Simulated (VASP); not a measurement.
PtS:

```
Pt S
1.0
     3.49446    0.00000    0.00000
     0.00000    3.49446    0.00000
     0.00000    0.00000    6.11629
Pt S
2 2
Direct
  0.00000 0.50000 0.00000
  0.50000 0.00000 0.50000
  0.00000 0.00000 0.25000
  0.00000 0.00000 0.75000
```

The cell comes from a database or a generator and needn't be the stable form of this composition.

| Property | Result |
| --- | --- |
| Program | VASP 6.6.1 |
| Task | single point |
| Functional | PBE |
| Potentials or basis | VASP PAW PBE potentials, release 64 (Pt, S) |
| Cutoff | 520 eV |
| k mesh | 8 × 8 × 5 |
| Occupations | fermi-dirac, width 0.05 eV |
| Spin | no spin polarisation |

On this cell: pressure 2.3 GPa; largest force under 0.003 eV/Å; band gap on the k mesh 0.40 eV, direct.

The same run follows on a disturbed copy (atoms moved at random, drawn with an rms of 0.05 Å):

```
Pt S
1.0
     3.49446    0.00000    0.00000
     0.00000    3.49446    0.00000
     0.00000    0.00000    6.11629
Pt S
2 2
Direct
  0.03214 0.51494 0.00349
  0.49434 0.00818 0.50058
  0.00116 0.98373 0.25255
  0.98112 0.99558 0.75215
```

What changes?

The energy moves by +50.6 meV/atom; pressure 2.8 GPa; largest force 2.118 eV/Å; band gap on the k mesh 0.38 eV, direct.

Forces in eV/Å, atoms in the order of the input:
```
Pt  -0.998 -1.849 -0.273
Pt  -0.575 -0.678  0.167
S    0.379  1.519  0.094
S    1.195  1.008  0.012
```

Stress tensor (GPa, compression positive):
```
 2.35 -0.46  2.28
-0.46  2.93  1.48
 2.28  1.48  3.05
```

Caveats: spin-orbit coupling is left out, which moves the levels of the heavy elements; an odd mesh through Γ misses points on the zone boundary, where band edges often lie.

Of two timed runs behind this (PBE single point; inputs of 4 atoms), the shorter needed 56 s of wall time and the longer 3.1 min, on one MPI rank of Intel Xeon Platinum 8488C (Sapphire Rapids). Launch command: `mpirun -np 1 vasp_std > vasp.out`. The hosts were shared, so the times are rough.
